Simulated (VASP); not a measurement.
Crystal: CsCaF3.

```
CELL_PARAMETERS angstrom
4.52053 0.00000 0.00000
0.00000 4.52053 0.00000
0.00000 0.00000 4.52053
ATOMIC_POSITIONS crystal
Cs 0.00000 0.00000 0.00000
Ca 0.50000 0.50000 0.50000
F 0.50000 0.50000 0.00000
F 0.50000 0.00000 0.50000
F 0.00000 0.50000 0.50000
```

The cell comes from a database or a generator and needn't be the stable form of this composition.

Base run:

* Program: VASP 6.6.1
* Functional: TPSS
* Potentials or basis: VASP PAW PBE potentials, release 64 (Cs_sv, Ca_sv, F)
* Cutoff: 520 eV
* k mesh: 6 × 6 × 6
* Occupations: fermi-dirac, width 0.05 eV
* Spin: no spin polarisation

Its results: band gap on the k mesh 7.52 eV, indirect (least direct gap 7.56 eV); pressure 1.3 GPa.

Problem. The run is repeated on the same cell with these changes: functional from TPSS to revTPSS. What comes out?

Solution. Band gap on the k mesh 7.39 eV, indirect (least direct gap 7.43 eV); pressure 0.9 GPa.

Caveats: the PAW data sets were made with another functional, which shifts forces and pressure a little; spin-orbit coupling is left out, which moves the levels of the heavy elements.

Wall-clock times with 5 atoms in the input: TPSS band structure, 7.9 min; revTPSS band structure, 8 min. They ran on one MPI rank of Intel Xeon Platinum 8259CL (Skylake/Cascade Lake). Launch command: `mpirun -np 1 vasp_std > vasp.out`. This isn't a like-for-like benchmark. The hosts were shared with other jobs, which can slow a run.
